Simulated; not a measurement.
Zn on an Al site in AlN, calculated

All numbers are calculated (PBE, collinear spin where a state has unpaired electrons to hold, no spin-orbit coupling; PAW set soft_2, 420 eV, k-mesh 2×2×2 shifted by half a step), not measured.

The relaxed host crystal (Kohn–Sham gap 4.03 eV over the whole zone):

```
Al N
1.0
     3.13020    0.00000    0.00000
    -1.56510    2.71084    0.00000
     0.00000    0.00000    5.01802
Al N
2 2
Direct
  0.66667 0.33333 0.49923
  0.33333 0.66667 0.99923
  0.66667 0.33333 0.88077
  0.33333 0.66667 0.38077
```

Supercell of 36 atoms, rows of the matrix [[-2,-1,1],[1,-1,1],[1,2,1]] times the cell vectors; Zn on an Al site at (0.667, 0.333, 0.499) in fractions of the cell above. Atoms are relaxed at the host's cell; charged cells sit in a uniform background.

Task: How does the lattice relax around the defect, and where do the electrons go?

Result: Distances from the Zn atom (Å), by shell of the perfect crystal:

```
shell  perfect crystal             charge 0            charge -1
  4 N             1.91  2.02 (2.00 to 2.07)  2.03 (2.02 to 2.05)
 6 Al             3.09  3.10 (3.08 to 3.13)  3.10 (3.08 to 3.11)
  1 N             3.10                 3.08                 3.14
 6 Al             3.13                 3.13                 3.12
```

```
charge  moment of the cell (μB)  moment on Zn (μB)  gap of the cell on the mesh (eV)                                carriers
     0                     1.00               0.07                              0.00  in a band of the host or near its edge
    -1                     0.00               0.00                              4.75                       none in the bands
```

On this mesh the host's own supercell has a gap of 5.22 eV.

Task: What do these numbers say about the valence and the carriers?

Result: At charge 0 a carrier lies in a band of the host or at its edge (levels aligned by the semicore states), so it isn't shown to be bound to the defect (semilocal functionals spread carriers too far and can miss a bound one), and no level is taken from that state. At charge 0 one N atom holds 0.19 μB, more than any other, so the carrier is partly trapped there.

No formation energy is given for the neutral state, since the neutral cell holds a carrier in a band.

No transition between neighbouring charges can be given. Lowest charge for a Fermi level at mid gap: -1, at the conduction band bottom: -1 (among the charges 0, -1). With the Fermi level at the valence band top the state -1 costs 5.04 eV, and 3.02 eV with the Fermi level at mid gap, which lies 2.02 eV above the valence band top; atoms are taken from and to the elements' standard states.

Relaxed cell at charge -1:

```
AlN Zn_Al charge -1
1.0
    -4.6953   -2.7108    5.0180
     4.6953   -2.7108    5.0180
     0.0000    5.4217    5.0180
Zn Al N
1 17 18
Direct
  0.6126 0.6126 0.2793
  0.6113 0.2776 0.6094
  0.2776 0.9427 0.2779
  0.9427 0.2776 0.2779
  0.2776 0.6113 0.6094
  0.6113 0.9427 0.9442
  0.2772 0.2772 0.9438
  0.9419 0.9419 0.6085
  0.9427 0.6113 0.9442
  0.8898 0.5568 0.5564
  0.8875 0.2212 0.8879
  0.5568 0.8898 0.5564
  0.2212 0.2212 0.5542
  0.5562 0.5562 0.8882
  0.8898 0.8898 0.2235
  0.5562 0.2216 0.2229
  0.2212 0.8875 0.8879
  0.2216 0.5562 0.2229
  0.7485 0.7485 0.4152
  0.7380 0.4041 0.7372
  0.4041 0.0706 0.4047
  0.0706 0.4041 0.4047
  0.4041 0.7380 0.7372
  0.7380 0.0706 0.0708
  0.4041 0.4041 0.0707
  0.0705 0.0705 0.7371
  0.0706 0.7380 0.0708
  0.6863 0.3335 0.3530
  0.6812 0.0184 0.6850
  0.3335 0.6863 0.3530
  0.0184 0.0184 0.3479
  0.3484 0.3484 0.6821
  0.6863 0.6863 0.0001
  0.3484 0.0155 0.0151
  0.0184 0.6812 0.6850
  0.0155 0.3484 0.0151
```

Caveats: semilocal functionals make gaps too small, which shifts levels too; small supercell, so energies and levels can be off by tenths of an eV; the atoms kept the symmetry of the start, so a distorted state could lie lower.

Cost: 6 of the runs behind this took 0.82 to 32 s of wall time each (median 3.5 s), on 8 threads of Arm Neoverse V2. Of these: PBE cell relaxation (4 atoms), 1.4 s; PBE single point (36 atoms), 1.8 s; PBE phonon run, 5.3 s; PBE relaxation (2 runs, 36 atoms), 8.7 to 32 s each. Launch command: `dft run input.yaml --threads 8 --pin off --max-ram 16384MiB --backend cpu --events-out ev --progress --plain --runs-dir out`. This isn't a like-for-like benchmark. The machines were shared, so the times are rough. The program was a development build.
